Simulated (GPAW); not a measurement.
Runs of GPAW 26.7.0 on Ca. Symmetry: Im-3m, No. 229, cubic system. Conventional cell: a = 4.480 Å, b = 4.480 Å, c = 4.480 Å, α = 90.00°, β = 90.00°, γ = 90.00°. Ca (site symmetry m-3m) has 8 Ca at 3.88 Å as nearest neighbours. This isn't the form of Ca at room conditions, which is fcc.

| task | level | potentials or basis | cell | smearing | eigensolver | optimizer | fmax | max steps | convergence | gap on the mesh (eV) | pressure (GPa) | relaxed volume (Å³/atom) |
| --- | --- | --- | --- | --- | --- | --- | --- | --- | --- | --- | --- | --- |
| relaxation of cell and atoms | BLYP | PAW data sets generated in the run's folder for this functional, pw | relaxed | fermi-dirac 0.05 eV | davidson | BFGS | 0.02 eV/Å | 60 | density=1e-05 forces=0.0001 | none | 0.0 | 42.27 |
| single point | LDA | the program's PAW data sets (release 1.2.1) made for this functional, pw | as given | gaussian 0.02 eV | - | - | - | - | - | none | -2.4 | - |
| single point | LDA | the program's PAW data sets (release 1.2.1) made for this functional, pw | as given | gaussian 0.05 eV | - | - | - | - | - | none | -2.4 | - |
| relaxation of cell and atoms | BLYP+D3(BJ) | PAW data sets generated in the run's folder for this functional, pw | relaxed | fermi-dirac 0.05 eV | davidson | BFGS | 0.02 eV/Å | 60 | density=1e-05 forces=0.0001 | none | -0.1 | (a) |

Alike in all rows: no spin polarisation; k mesh 8 × 8 × 8; cutoff (eV) 600.

Fill in the values left out.

(a) 37.18.

Caveats: the real-space grid changes only in steps as the cell moves (some runs); the cell was measured hot, at 740 K (some runs); the volume moved by over 15 % at a fixed basis, so the end points are rough (some runs); pairwise dispersion overbinds metals, which lowers pressure and volume (some runs).

A k mesh can miss the band edges.

A gap of «none» marks a metal or a gap under the smearing width.

Not every run made on this cell is shown here.

Wall times: LDA single point (2 runs), 10 s each on one thread of Arm Neoverse V2; BLYP cell relaxation, 33 s on one thread of Arm Neoverse V1; BLYP+D3(BJ) cell relaxation, 42 s on one thread of Arm Neoverse V1. The times give a sense of scale, and aren't a controlled comparison. The hosts were shared with other jobs.
